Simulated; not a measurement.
## EuS: the effect of functional

EuS:

```
Eu S
1.0
     0.00000    3.03692    3.03692
     3.03692    0.00000    3.03692
     3.03692    3.03692    0.00000
Eu S
1 1
Direct
  0.00000 0.00000 0.00000
  0.50000 0.50000 0.50000
```

The cell isn't the ideal one: volume scaled by 1.06.

Alike in all runs:

| Item | Value |
| --- | --- |
| Program | unnamed code |
| Task | single point |
| Potentials or basis | all-electron LAPW, scalar-relativistic |
| Cutoff | 199 eV (chosen from the basis error) |
| Basis error allowed | 0.001 eV/atom |
| k mesh | 8 × 8 × 8 |
| Occupations | fermi-dirac, width 0.05 eV |
| Spin | collinear spin, ferromagnetic start |
| Starting moments | [7.0, 0.0] μB |

```csv
functional,pressure (GPa),moment (μB)
LDA,-8.9,6.98
PBEsol,?,?
r2SCAN,-4.3,7.00
```

What does the run with functional PBEsol give?

Pressure -7.1 GPa; moment 6.99 μB.

Caveats: an open f shell can end in a state above the lowest; a cell with one magnetic atom can't hold antiferromagnetic order, which such compounds often take.

Runs at the PBE level aren't shown here.

Wall times with 2 atoms in the input: LDA single point, 8.4 s; PBEsol single point, 9.2 s; r2SCAN single point, 21 s. They ran on 2 threads of Intel Xeon Platinum 8488C (Sapphire Rapids). The times give a sense of scale, and aren't a controlled comparison. The hosts were shared, and the program was a development build.
